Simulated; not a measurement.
Crystal: Bi.

```
Bi
1.0
    -1.98143    1.98143    1.98143
     1.98143   -1.98143    1.98143
     1.98143    1.98143   -1.98143
Bi
1
Direct
  0.00000 0.00000 0.00000
```

This isn't the form of Bi at room conditions, which is rhombohedral.

Base run:

* Program: an electronic-structure code
* Functional: RPBE
* Potentials or basis: all-electron LAPW, scalar-relativistic
* Cutoff: 159 eV (chosen from the basis error)
* Basis error allowed: 0.001 eV/atom
* k mesh: 9 × 9 × 9
* Occupations: fermi-dirac, width 0.05 eV
* Spin: no spin polarisation

Its results: pressure 2.3 GPa.

Q: The run is repeated on the same cell with these changes: functional from RPBE to r2SCAN. What comes out?

A: Pressure 0.1 GPa.

Wall times: RPBE band structure, 4.3 s; r2SCAN band structure, 5.1 s. They ran on one thread of Arm Neoverse V2. Each time covers all that its run computed. The hosts were shared, so the times are rough. The program was a development build.
